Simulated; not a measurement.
SiC (Moissanite 3C):

```xyz
2
Lattice="0.0000 2.1790 2.1790 2.1790 0.0000 2.1790 2.1790 2.1790 0.0000" Properties=species:S:1:pos:R:3 pbc="T T T"
Si    0.0000    0.0000    0.0000
C     3.2685    3.2685    3.2685
```

Program: an electronic-structure code. Alike in all runs: potentials or basis built-in PAW; cell as given; smearing fermi-dirac 0.05 eV.

**Question.** Order these runs on this cell by their band gap on the k mesh, lowest first.
A. level r2SCAN; spin off; k mesh 10 × 10 × 10; cutoff (eV) 500; points for each segment of the path 14; mesh quality not flagged
B. level RPBE; spin off; k mesh 10 × 10 × 10; cutoff (eV) 420; points for each segment of the path 14; mesh quality not flagged
C. level PBEsol0; spin collinear, random start; k mesh 5 × 5 × 5; cutoff (eV) 420; mesh quality coarse

**Answer.** B (1.37 eV), A (1.71 eV), C (3.39 eV).

Caveats: some runs use coarse meshes; odd divisions of the mesh miss points on the zone boundary, where band edges often lie, so the gap on the mesh can be too wide (some runs); the starting moments weren't kept (some runs).

A k mesh can miss the band edges, odd and even meshes differently.

Runs at the PBE level aren't shown here.

Run times: 3 timed runs behind this (inputs of 2 atoms) took 2 to 12 s of wall time each, on 2 threads of Intel Xeon at 2.7 GHz. For example: RPBE band structure, 2 s; r2SCAN band structure, 5 s. Each time covers all that its run computed. The hosts were shared with other jobs. The program was a development build.
